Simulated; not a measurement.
Crystal: BaMn2P2.

```
CELL_PARAMETERS angstrom
-2.01850 2.01850 6.53050
2.01850 -2.01850 6.53050
2.01850 2.01850 -6.53050
ATOMIC_POSITIONS crystal
Ba 0.00000 0.00000 0.00000
Mn 0.25000 0.75000 0.50000
Mn 0.75000 0.25000 0.50000
P 0.64300 0.64300 0.00000
P 0.35700 0.35700 0.00000
```

```yaml
Program: an electronic-structure code
Task: relaxation of cell and atoms
Functional: PBEsol
Dispersion: D4
Potentials_or_basis: built-in PAW
Cutoff: "420 eV (not typed: the program's choice for these potentials)"
k_mesh: 9 × 9 × 9
Occupations: fermi-dirac, width 0.05 eV
Spin: collinear spin, ferromagnetic start
Starting_moments: "[0.0, 4.0, 4.0, 0.0, 0.0] μB"
```

At the start: volume 21.29 Å³/atom.

How do energy, volume and symmetry change on relaxing?

It ends after 8 steps and the volume is 17.41 Å³/atom (-18.2 %); space group I4/mmm (No. 139, to 0.05 Å); moment 2.70 μB per cell.

The path:
| step | energy change (eV) | largest force (eV/Å) | volume (Å³) |
| --- | --- | --- | --- |
| 1 | 0.0000 | 1.6404 | 106.43 |
| 2 | -1.1100 | 1.4450 | 93.84 |
| 3 | -1.1720 | 1.8230 | 83.21 |
| 4 | -1.4626 | 0.0142 | 86.62 |
| 5 | -1.4673 | 0.0694 | 87.58 |
| 6 | -1.4703 | 0.0273 | 87.13 |
| 7 | -1.4705 | 0.0028 | 87.05 |
| 8 | -1.4686 | 0.0026 | 87.05 |

Final structure:
```cif
data_structure
_symmetry_space_group_name_H-M 'P 1'
_symmetry_Int_Tables_number 1
_cell_length_a 6.7884
_cell_length_b 6.7884
_cell_length_c 6.7884
_cell_angle_alpha 148.103
_cell_angle_beta 148.103
_cell_angle_gamma 45.734
_cell_volume 87.05
loop_
_atom_site_label
_atom_site_type_symbol
_atom_site_fract_x
_atom_site_fract_y
_atom_site_fract_z
_atom_site_occupancy
Ba1 Ba 0.00000 0.00000 0.00000 1
Mn1 Mn 0.25000 0.75000 0.50000 1
Mn2 Mn 0.75000 0.25000 0.50000 1
P1 P 0.65100 0.65100 0.00000 1
P2 P 0.34900 0.34900 0.00000 1
```

Caveat: the volume moved by over 15 %; the plane-wave basis is chosen anew once the cell has moved, so the energies of steps on either side of that aren't comparable; the volume moved by -18 % from the deposited cell, more than functionals usually miss; only a ferromagnetic start was run, and an antiferromagnetic order may lie lower in energy; the PAW data sets come from PBE, with cores solved anew for the run's functional, which leaves a small shift of forces and pressure.

The PBEsol+D4 cell relaxation behind this (5 atoms in its input) took 6.6 min of wall time on 2 threads of Intel Xeon at 2.5 GHz (Skylake/Cascade Lake), with a peak memory of 0.72 GiB. The command was `dft run input.yaml --threads 2 --pin off --max-ram 5632MiB --backend cpu --events-out ev --progress --plain --runs-dir out`. The host was shared with other jobs. The program was a development build.
